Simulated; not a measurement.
# Trial inputs on SrCd

The reference input for the program (plane-wave DFT with PAW):

```yaml
crystal:
  lattice:
    - [4.003, 0.0, 0.0]
    - [0.0, 4.003, 0.0]
    - [0.0, 0.0, 4.003]
  atoms:
    - { symbol: Sr, position: [0.5, 0.5, 0.5] }
    - { symbol: Cd, position: [0.0, 0.0, 0.0] }
basis:
  ecutwfc: 420
kpoints:
  mp_grid: { grid: [4, 4, 4] }
hamiltonian:
  xc: pbe
scf:
  occupations: { method: gaussian, width: 0.1 }
output:
  forces: true
  stress: true
  eigenvalues: true
```

Command:

```bash
dft run input.yaml --threads 1 --pin off --max-ram 1331MiB --backend cpu --events-out ev --progress --plain --runs-dir out
```

The run converges in 6 SCF iterations on 10 irreducible k-points: pressure 1.90 GPa, no gap.

These settings were drawn at random to show what each does; none of the numbers is a converged property of the crystal. Each trial's input is given as a difference from the reference's; energies are extrapolated to zero smearing where there is one, and pressure is positive in compression.

Trial 1:

```diff
 basis:
+  precision: f64
 hamiltonian:
-  xc: pbe
+  xc: revpbe
 scf:
-  occupations: { method: gaussian, width: 0.1 }
+  occupations: { method: fermi_dirac, width: "3000 K" }
+  convergence: { dr2_threshold: "1e-4 eV" }
```

What happens?

The run converges in 6 SCF iterations on 10 irreducible k-points: pressure 2.86 GPa, no gap. It warns that the SCF threshold is loose for the forces; that the SCF threshold is loose for the stress.

Trial 2:

```diff
 crystal:
   atoms:
-    - { symbol: Sr, position: [0.5, 0.5, 0.5] }
-    - { symbol: Cd, position: [0.0, 0.0, 0.0] }
+    - { symbol: Sr, position: [1.428, 1.274, 1.494] }
+    - { symbol: Cd, position: [0.928, 0.774, 0.994] }
 basis:
-  ecutwfc: 420
+  ecutwfc: 430
+  ecutrho_ratio: 8
 kpoints:
-  mp_grid: { grid: [4, 4, 4] }
+  mp_grid: { grid: [2, 2, 2] }
+  band_path: { path: [[0, 0, 0], [0.5, 0, 0], [0.5, 0.5, 0.5]], npoints: 8 }
 hamiltonian:
+  dispersion: d3bj
 scf:
-  occupations: { method: gaussian, width: 0.1 }
+  occupations: { method: fixed }
+  n_extra_bands: 5
+  max_iter: 2
+  convergence: { accept_max_iter: true }
+magnetization:
+  spin_polarized: true
+  initial_magnetization: 6.0
+  spin_locking: { lock_magnetization: hard }
```

What happens?

It warns that bands overlap at the filling; that the printed bands weren't solved further after the SCF; that the bands looked metallic on the way; that the SCF threshold is loose for the stress. The run stops unconverged after 2 SCF iterations (the limit was accepted, so it prints numbers of an unconverged density).

Next try, with these keys changed back:

```diff
 scf:
-  max_iter: 2
-  convergence: { accept_max_iter: true }
+  max_iter: 77
```

The run converges in 11 SCF iterations on 4 irreducible k-points: pressure 11.36 GPa, no gap, cell moment 6.00 μB. It warns that bands overlap at the filling; that the bands looked metallic on the way; that the SCF threshold is loose for the stress.

Trial 3:

```diff
 basis:
-  ecutwfc: 420
+  ecutwfc: 220
 hamiltonian:
+  dispersion: mbd
 scf:
-  occupations: { method: gaussian, width: 0.1 }
+  occupations: { method: fermi_dirac, width: 0.053 }
+  mixing: { ndim: 20 }
+  initial_density: { chi_scale: 0, normalization: atom }
+  max_iter: 15
+  convergence: { dr2_threshold: "1e-17 eV" }
```

What happens?

The program refuses the input:

```text
Error: YAML parse error: error: line 15 column 15: hamiltonian.dispersion: `mbd` is not `none`, `rvv10`, `d3bj`, `d3bjatm`, `d4` or a map `{method: …, s8: …, a1: …, a2_bohr: …}` (numbers without units, a2 in bohr) or `{method: …, functional: …}`
```

Next try, with these keys changed back:

```diff
 hamiltonian:
-  dispersion: mbd
```

The run converges in 12 SCF iterations on 10 irreducible k-points: energy 2.88 eV per atom above the reference, pressure 1.68 GPa (unreliable at so low a cutoff), no gap. It warns that the cutoff lies under the recommended one, 420 eV for these potentials.

Trial 4 (origin moved):

```diff
 crystal:
   atoms:
-    - { symbol: Sr, position: [0.5, 0.5, 0.5] }
-    - { symbol: Cd, position: [0.0, 0.0, 0.0] }
+    - { symbol: Sr, position: [1.03, 0.949, 1.284] }
+    - { symbol: Cd, position: [0.53, 0.449, 0.784] }
 basis:
-  ecutwfc: 420
+  ecutwfc: 500
 kpoints:
-  mp_grid: { grid: [4, 4, 4] }
+  mp_grid: { kspacing: 1.1 }
 hamiltonian:
-  xc: pbe
+  xc: r2scan
 scf:
-  occupations: { method: gaussian, width: 0.1 }
+  occupations: { method: fermi_dirac, width: 0.013 }
+  n_extra_bands: 2
+  eigensolver: { real_solve: false }
+  max_iter: 80
+  convergence: { dr2_threshold: "1e-8 eV" }
 output:
+  dos: { projected: true }
```

What does the program give?

The run converges in 8 SCF iterations on 4 irreducible k-points: pressure 0.24 GPa, no gap. It warns that the SCF threshold is loose for the stress.

Trial 5:

```diff
-basis:
-  ecutwfc: 420
+basis: {}
 hamiltonian:
+  dispersion: d3bj
 scf:
-  occupations: { method: gaussian, width: 0.1 }
+  occupations: { method: fermi_dirac, width: "600 K" }
+  mixing: { ndim: 1 }
+  initial_density: { chi_scale: 0, normalization: atom }
+  max_iter: 87
```

What happens?

The run converges in 18 SCF iterations on 10 irreducible k-points: pressure 0.33 GPa, no gap.

Trial 6:

```diff
 basis:
-  ecutwfc: 420
+  ecutwfc: "48 Ry"
 hamiltonian:
+  hubbard:
+    sites: [{ species: Cd, l: d, u_eff: 4.0 }]
+    projectors: ortho-atomic
```

What does the program give?

The run converges in 7 SCF iterations on 10 irreducible k-points: pressure 2.03 GPa, no gap. It warns that the count of filled bands differs between k-points. Under a U the state reached may not be the lowest.

Timing: 8 of the runs behind this (inputs of 2 atoms; 1 unconverged or failed) lasted 1.3 to 8.3 s of wall time each (median 3.3 s), on one thread (processor not recorded). Of these: PBE single point (2 runs), 1.3 to 2.1 s each; revPBE single point, 2.3 s; PBE+U single point, 3.8 s; PBE+D3(BJ) single point (2 runs), 2.8 to 6.5 s each; r2SCAN single point, 8.3 s. Each time covers all that its run computed. The program was a development build.
